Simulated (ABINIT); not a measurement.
Set up this calculation in ABINIT 10.8.3 (patched build), as the native input.

| Property | Result |
| --- | --- |
| Task | relaxation of cell and atoms |
| Functional | LDA |
| Potentials or basis | JTH PAW LDA v2.0 |
| Cutoff | 544 eV |
| k mesh | 9 × 9 × 5 |
| Occupations | fermi-dirac, width 0.05 eV |
| Spin | no spin polarisation |
| Cell freedom (optcell) | 2 |
| Cutoff smearing ecutsm (Ha) | 0.5 |
| Optimiser (ionmov) | 2 |
| Force stop (Ha/bohr) | 0.0005 |
| Fine-grid cutoff | 1088.46 eV |

The system is TiS2.

```
Ti S
1.0
     3.41200    0.00000    0.00000
    -1.70600    2.95488    0.00000
     0.00000    0.00000    5.69500
Ti S
1 2
Direct
  0.00000 0.00000 0.00000
  0.66667 0.33333 0.75000
  0.33333 0.66667 0.25000
```

These files were run (other wordings do the same):

run.abi

```
# Pseudopotentials
pp_dirpath "./"
pseudos "Ti.LDA_PW-JTH.xml, S.LDA_PW-JTH.xml"

# Structure
acell 3*1.0
rprim
     6.4477455372     0.0000000000     0.0000000000
    -3.2238727686     5.5839114323     0.0000000000
     0.0000000000     0.0000000000    10.7619902797
ntypat 2
znucl 22 16
natom 3
typat 1 2 2
xred
     0.0000000000     0.0000000000     0.0000000000
     0.6666666667     0.3333333333     0.7500000000
     0.3333333333     0.6666666667     0.2500000000
chkprim 0
chksymtnons 0
tolsym 1.0e-6

# Plane-wave basis
ecut 20.0
pawecutdg 40.0

# k points
kptopt 1
ngkpt 9 9 5
nshiftk 1
shiftk 0.0 0.0 0.0

# Exchange and correlation
ixc 7

# Bands and occupations
nband 16
occopt 3
tsmear 0.05 eV

# SCF cycle
nstep 100
tolvrs 1.0e-9

# Output
iomode 3
prtwf 0
prtden 0
prteig 0
prtebands 0
enunit 1

# Relaxation
ionmov 2
ntime 60
tolmxf 0.0005
optcell 2
dilatmx 1.08
ecutsm 0.5
```

Potentials or basis: JTH PAW LDA v2.0.

Launch:

```console
$ abinit run.abi > log 2>&1
```

Results of the run:

```
Relaxed volume                                        : 17.26 Å³/atom
Relaxed cell                                          : a = 3.315 Å, b = 3.315 Å, c = 5.441 Å, α = 90.00°, β = 90.00°, γ = 120.00°
Space group after relaxing (to 0.05 Å)                : P-3m1 (No. 164)
Energy gained by relaxing                             : 29.2 meV/atom
Ionic steps                                           : 11
Pressure after relaxing                               : 0.0 GPa
Band gap on the k mesh                                : none (metal or under the smearing width)
Valence electrons inside the program's atomic spheres : Ti 10.28; S 3.60
```

Wall time 10 min on 1 thread of Arm Neoverse V1, on a shared host, peak memory 0.15 GiB.
